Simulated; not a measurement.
Crystal: ScAs.

```
As Sc
1.0
     0.00000    2.73200    2.73200
     2.73200    0.00000    2.73200
     2.73200    2.73200    0.00000
As Sc
1 1
Direct
  0.50000 0.50000 0.50000
  0.00000 0.00000 0.00000
```

Below is the output of the program for this cell. Logs are shortened: lines on timing, memory, paths and dates and some standing lists are left out, and cuts for length are marked.

```text
Warning: RAYON_NUM_THREADS=1 ignored (pool sized by the plan → 1); use --threads N
LAPW: plane waves up to 7.837 Å⁻¹, error target 1.0e-3 eV per atom; small_component_spin mean_spin; Sc in spheres of 1.375 Å, 11 of its electrons in bands, Dirac shells []; As in spheres of 1.357 Å, 23 of its electrons in bands, Dirac shells [] (how accurate: hamiltonian.pseudopotentials.lapw.basis_error, Limitations)
Engine: dft, aarch64-unknown-linux-gnu
Pseudopotentials: kind: all_electron
Pseudopotential: As, LAPW, valence charge 23, lapw/all_electron/scalar/gaussian/As, Koelling and Harmon's equation, gaussian nucleus
Pseudopotential: Sc, LAPW, valence charge 11, lapw/all_electron/scalar/gaussian/Sc, Koelling and Harmon's equation, gaussian nucleus
Functional definition: PBE
  parameter kappa = 0.804
  parameter beta = 0.06672455060314922
  exchange = pbe_x(kappa = kappa, mu = beta*pi^2/3)
  correlation = pbe_c(beta = beta)
Crystal: 2 atoms, lattice volume = 40.782 Å³
Basis set: ecut = 233.9992832065854 eV, 331 PW (Γ), exchange–correlation at level 2
Bands: 21, of which v1, the nominal top of the filled ones, is band 17 counted from 1 (16 counted from 0)
Symmetry: 48 space group operations
Space group: Fm-3m (ITA 225), of the structure as read, at distance tolerance 3.4e-5 Å
k-points: 29 of 512
Non-local potential: As, projectors of the file, none
Non-local potential: Sc, projectors of the file, none
Initial density: superposition of atomic densities (chi_scale 0.1, normalization cell, long waves kept (reshape's long-wave potential 0.00 eV rms))
Initial wavefunctions: plane waves of lowest kinetic energy (no species holds an atomic orbital)
Functional: x = pbe(κ = 0.804, μ = 0.2195149727645171), c = pbe(β = 0.06672455060314922)
iter 1 solved again at ethr=2.43e-3 eV; its pass at ethr=1.00e-1 eV (dr2=8.27e-1 eV) is discarded
SCF iter   1: F=—  HF=-82322.482148 eV  |F-HF|=—  |Δ(HF+E_count)|=         —  Δρ=3.33e-2  dr2=8.28e-1  ethr=2.43e-3  ⟨swp⟩=2.0  Hψ=4015  notcnv=0
preconditioner: auto → none  [insulator: Δε(μ)=0.093 eV  Ē_g=7.528 eV  σ=0.023 eV  W_gap=1.00  n_scr=14 (ndim 8)  ℏωp=16.4 eV  f_vac=0.000  D(μ)=0.03/eV (n_scr^D=0)  ε∞_Penn≈5.8]
SCF iter   2: F=—  HF=-82322.349079 eV  |F-HF|=—  |Δ(HF+E_count)|=   1.33e-1  Δρ=1.51e-2  dr2=1.52e-1  ethr=2.43e-3  ⟨swp⟩=3.0  Hψ=2057  notcnv=0
SCF iter   3: F=—  HF=-82322.238630 eV  |F-HF|=—  |Δ(HF+E_count)|=   1.10e-1  Δρ=7.68e-3  dr2=3.35e-2  ethr=4.46e-4  ⟨swp⟩=3.0  Hψ=2041  notcnv=0
iter 4 solved again at ethr=1.99e-6 eV; its pass at ethr=9.87e-5 eV (dr2=6.76e-4 eV) is discarded
SCF iter   4: F=—  HF=-82322.240275 eV  |F-HF|=—  |Δ(HF+E_count)|=         —  Δρ=1.52e-3  dr2=6.81e-4  ethr=1.99e-6  ⟨swp⟩=2.0  Hψ=3181  notcnv=0
the basis was enlarged: its passes take 85.2 KiB over the memory plan, 1 of 1 planned eigensolver slots
SCF iter   5: F=—  HF=-82322.240563 eV  |F-HF|=—  |Δ(HF+E_count)|=   2.89e-4  Δρ=3.86e-4  dr2=8.02e-5  ethr=1.99e-6  ⟨swp⟩=2.2  Hψ=1825  notcnv=0
SCF iter   6: F=—  HF=-82322.240526 eV  |F-HF|=—  |Δ(HF+E_count)|=   3.75e-5  Δρ=6.41e-5  dr2=2.11e-6  ethr=2.36e-7  ⟨swp⟩=2.3  Hψ=1831  notcnv=0
SCF iter   7: F=—  HF=-82322.240525 eV  |F-HF|=—  |Δ(HF+E_count)|=   2.01e-7  Δρ=2.30e-5  dr2=4.06e-7  ethr=6.22e-9  ⟨swp⟩=3.0  Hψ=1883  notcnv=0
SCF iter   8: F=-82322.240525 eV  HF=-82322.240525 eV  |F-HF|=3.09e-8  |Δ(HF+E_count)|=   2.20e-7  Δρ=4.35e-6  dr2=1.41e-8  ethr=1.19e-9  ⟨swp⟩=2.0  Hψ=1818  notcnv=0
SCF 1 converged in 8 iterations: F = -82322.240525 eV  dr2 = 1.41e-8
SCF converged after 8 iterations
Free energy (F): -82322.240525 eV
Harris-Foulkes:  -82322.240525 eV  (|F-HF|=3.09e-8)
Internal energy: -82322.240221 eV  (E = F + TS)
E sigma→0 (E₀):  -82322.240373 eV
Entropy (-TS):   -0.000304 eV (-0.152 meV/atom)
Fermi energy:    11.577291 eV
--- Per-component energies (eV) ---
  E_band       = -1388.213748
  E_kinetic    = 83876.345058
  E_xc         = -3347.599116
  E_electrostatic = -162850.986163  (all electrons and nuclei)
  E_smearing   = -0.000304  (= −TS)
  E_closure    = 0.000000  (closes the sum)
  E_atoms      = -82310.252707  (free atoms, spherical and without spin; not in F)
  Σ components = -82322.240525   (vs F -82322.240525, Δ=0.00e0)
  Basis errors (estimates in eV, not in F): energy 2.7e-4 per atom: plane waves 2.3e-4 (1.3e-4 summed), levels above the bands 0.0e0, relativity 2.3e-8, radial functions 4.6e-5, core shells 6.3e-7; eigenvalues (radial functions only) 1.4e-6; not estimated: angular momenta, meshes, grids; target (lapw.basis_error) 1.0e-3; muffin-tin radii Sc 1.375 Å, As 1.357 Å
--- Forces (eV/Å), atoms counted from 1 ---
  atom   1  As     0.00000000    -0.00000000    -0.00000000
  atom   2  Sc    -0.00000000    -0.00000000     0.00000000
  max |Σ_I F_I| component: 1.15e-30 eV/Å
--- Stress (GPa, compression-positive) ---
        0.980990      -0.000000      -0.000000
       -0.000000       0.980990      -0.000000
       -0.000000      -0.000000       0.980990
  P = ⅓ Tr σ = 0.9810 GPa (9.810 kbar)
--- Band table (eV; the first three rows and the last of 29) ---
  k-point 0: bands = ["-172.5831", "-115.9552", "-115.9552", "-115.9552", "-37.9565", "-23.0161", "-23.0161", "-22.9998", "-22.9998", "-22.9998", "-16.5535", "-16.5535", "-16.5535", "-0.0254", "12.5413", "12.5413", "12.5413", "12.6169", "12.6169", "12.6169", "13.0390"]
  k-point 1: bands = ["-172.5831", "-115.9552", "-115.9552", "-115.9552", "-37.9554", "-23.0165", "-23.0165", "-22.9998", "-22.9996", "-22.9996", "-16.5675", "-16.5538", "-16.5538", "0.1595", "10.9231", "11.4478", "11.4478", "12.8476", "12.8476", "13.2279", "14.2674"]
  k-point 2: bands = ["-172.5831", "-115.9552", "-115.9552", "-115.9552", "-37.9528", "-23.0175", "-23.0175", "-22.9996", "-22.9990", "-22.9990", "-16.6010", "-16.5548", "-16.5548", "0.6652", "8.9830", "10.4834", "10.4834", "13.2929", "13.2929", "13.5305", "15.7669"]
  k-point 28: bands = ["-172.5831", "-115.9552", "-115.9552", "-115.9552", "-37.9469", "-23.0172", "-23.0150", "-22.9989", "-22.9989", "-22.9968", "-16.6086", "-16.6086", "-16.5835", "1.7143", "8.6012", "8.6012", "9.1796", "13.8338", "13.8338", "14.4235", "14.5414"]
```

Task: Write the input and the command behind it.

Result: Single point with PBE, no spin polarisation. The files as run (others can give the same):

input.yaml
```yaml
crystal:
  lattice:
    - [0.0, 2.732, 2.732]
    - [2.732, 0.0, 2.732]
    - [2.732, 2.732, 0.0]
  atoms:
    - { symbol: As, position: [0.5, 0.5, 0.5] }
    - { symbol: Sc, position: [0.0, 0.0, 0.0] }
kpoints:
  mp_grid: { grid: [8, 8, 8] }
scf:
  occupations: { method: gaussian, width: 0.023 }
hamiltonian:
  xc: pbe
  pseudopotentials: { kind: all_electron, lapw: { basis_error: 0.001 } }
output:
  forces: true
  stress: true
  eigenvalues: true
```

Potentials or basis: all-electron LAPW, scalar-relativistic.
Command:
```bash
$ dft run input.yaml --threads 1 --pin off --max-ram 3072MiB --backend cpu --events-out ev --progress --plain --runs-dir out
```

Cost: the PBE single point behind this (2 atoms in its input) took 4.6 s of wall time on one thread of Arm Neoverse V2, with a peak memory of 0.27 GiB. The host was shared, and the program was a development build.
